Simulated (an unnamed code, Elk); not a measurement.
## Na: computed DOS

```
Na
1.0
     3.76700    0.00000    0.00000
    -1.88350    3.26232    0.00000
     0.00000    0.00000    6.15400
Na
2
Direct
  0.33333 0.66667 0.25000
  0.66667 0.33333 0.75000
```

The structure is an experimental refinement, used without relaxation.

The calculation used Elk 11.2.3 with local patches, DFT, PBE, all-electron APW+lo, Dirac cores, scalar-relativistic bands.

Numerical set-up: a Γ-centred 9×9×5 k mesh, Fermi–Dirac smearing of 0.0816 eV, R·Kmax = 8 on the mean sphere radius, lmax = 10, no spin polarisation; local orbitals for empty d or f shells were added to the species files; the unnamed code's LAPW agrees with Elk's plain run of this crystal in finding no gap (where the two part, Elk's levels and gaps are left out).

States per eV and cell, averaged over 0.6 eV, from -3.2 to 3.5 eV, with energies (bin centres) from the Fermi level; empty bins are left out. The partial columns, the largest 3 alone, are parts inside the muffin-tin spheres by angular momentum, or the part between the spheres (interstitial), summed over atoms of an element.

```json
{"E (eV)": "-3.0", "total": "0.18", "interstitial": "0.16", "Na s": "0.02", "Na p": "0.00"}
{"E (eV)": "-2.4", "total": "0.45", "interstitial": "0.40", "Na s": "0.05", "Na p": "0.01"}
{"E (eV)": "-1.9", "total": "0.55", "interstitial": "0.48", "Na s": "0.06", "Na p": "0.01"}
{"E (eV)": "-1.3", "total": "0.71", "interstitial": "0.62", "Na s": "0.06", "Na p": "0.02"}
{"E (eV)": "-0.7", "total": "0.84", "interstitial": "0.74", "Na s": "0.07", "Na p": "0.03"}
{"E (eV)": "-0.1", "total": "1.03", "interstitial": "0.91", "Na s": "0.07", "Na p": "0.05"}
{"E (eV)": "0.5", "total": "1.09", "interstitial": "0.97", "Na s": "0.06", "Na p": "0.06"}
{"E (eV)": "1.0", "total": "1.19", "interstitial": "1.06", "Na s": "0.05", "Na p": "0.07"}
{"E (eV)": "1.6", "total": "0.99", "interstitial": "0.88", "Na s": "0.04", "Na p": "0.06"}
{"E (eV)": "2.2", "total": "1.04", "interstitial": "0.92", "Na s": "0.06", "Na p": "0.05"}
{"E (eV)": "2.8", "total": "1.51", "interstitial": "1.33", "Na s": "0.06", "Na p": "0.09"}
{"E (eV)": "3.3", "total": "1.41", "interstitial": "1.25", "Na s": "0.06", "Na p": "0.08"}
```

Wall times with 2 atoms in the input: unnamed code, 7 s on one thread (processor not recorded). The unnamed code was a development build.
